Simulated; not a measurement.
A crystal relaxed with r2SCAN has space group Pnma (No. 62) and a = 5.822 Å, b = 5.383 Å, c = 4.983 Å.

```tsv
atom	site	x	y	z
Xx	4c	0.8561	0.2500	0.4176
O	8d	0.6167	0.0133	0.2233
```

The r2SCAN gap is indirect, 4.08 eV (Γ–Z (0.45 of the way from Γ) to Γ–Z (0.69 of the way from Γ)), below the direct gap of 4.10 eV at Γ–Z (0.60 of the way from Γ). Least and direct gap differ so little that the kind isn't settled. The HSE06 gap is indirect, 5.18 eV (Γ–Z (0.45 of the way from Γ) to Γ–Z (0.69 of the way from Γ)), below the direct gap of 5.20 eV at Γ–Z (0.60 of the way from Γ). Least and direct gap differ so little that the kind isn't settled. Meshes: r2SCAN 4×6×6, HSE06 4×4×4. r2SCAN's ε∞ is 4.2, 5.0 and 4.0 along x, y and z.

Q: Which element is Xx?
A. Sn
B. Hf
C. Ti
D. Zr

A: D. Xx is Zr: ZrO₂ (Pnma) from a database of computed structures. Zr is surrounded by 6 O at 2.09–2.12 Å; O is surrounded by 3 Zr at 2.09–2.12 Å.

The values are computed, spin-unpolarised, and not measurements.

Spin-orbit coupling is left out.

Where an edge lies off the special points, it is a point of the mesh or the k point where a search put PBE's edge or least direct gap, reused for the other functionals, whose own edges may lie a little apart.

The meshes of the hybrids are coarse, so their gaps aren't converged to the digits shown.

For a response run the program warns that the ground state's bands aren't all converged, so ε∞ carries an extra error.

Cost: 7 timed runs behind this (inputs of 12 atoms) took 8.7 s to 1.9 min of wall time each (median 25 s), on one NVIDIA H100 GPU, with 2 threads of AMD EPYC 7R13 (Zen 3). For example: r2SCAN single point, 8.7 s; PBE band structure, 11 s; r2SCAN relaxation, 23 s; PBE relaxation, 25 s; HSE06 single point, 1.9 min. This isn't a like-for-like benchmark. The hosts were shared, so the times are rough. The program was a development build.
